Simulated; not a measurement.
## HgF: pressure against volume

HgF, I4/mmm, a = 3.671 Å, c = 10.971 Å. The structure is a COD entry; whether it is the stable form wasn't checked. The program: r2SCAN, PAW, 500 eV, Γ-centred 10×10×10 mesh on 4 atoms, Gaussian smearing 0.02 eV; no spin polarisation. Shape and atoms are relaxed at each volume; pressure is positive in compression.

| V (Å³/atom) | P (GPa) |
| --- | --- |
| 17.372 | 2.72 |
| 17.926 | 1.20 |
| 18.481 | 0.00 |
| 19.035 | -0.96 |
| 19.590 | ? |

Task: Take V0 = 18.481 Å³/atom, fit the third-order Birch–Murnaghan form to the other rows, and predict the missing pressure.

Result: With the Eulerian strain f = ½[(V0/V)^(2/3) − 1] and y = P/[3f(1 + 2f)^(5/2)], the form is the line y = B0 + 1.5 B0 (B0′ − 4) f. Rows (f, y): 0.02106, 38.8; 0.01027, 37.0; -0.00975, 34.5. Means f = 0.007193, y = 36.767; Σ(Δf)² = 0.0004888, ΣΔfΔy = 0.06732; the slope is their ratio. y = 35.78 + 137.7 f GPa, so B0 = 35.8 GPa and B0′ = 4 + 2 × (137.7)/(3 × 35.78) = 6.57. At V = 19.590, f = -0.01905, y = 33.16 and P = -1.72 GPa. The run gave -1.69 GPa, so the fit is 0.03 GPa too low, a small miss on the scale of the series. The form still works here, 33 % of the fitted range beyond its end.

Spin–orbit coupling is left out, which can shift energies with elements as heavy as these.

Wall times with 4 atoms in the input, where recorded: r2SCAN fixed-volume relaxation (4 runs), 2.2 to 2.7 min each on one thread (processor not recorded); r2SCAN cell relaxation, 2.9 min on one thread of AMD EPYC 7R32 (Zen 2). This isn't a like-for-like benchmark. Some hosts were shared with other jobs. The program was a development build.
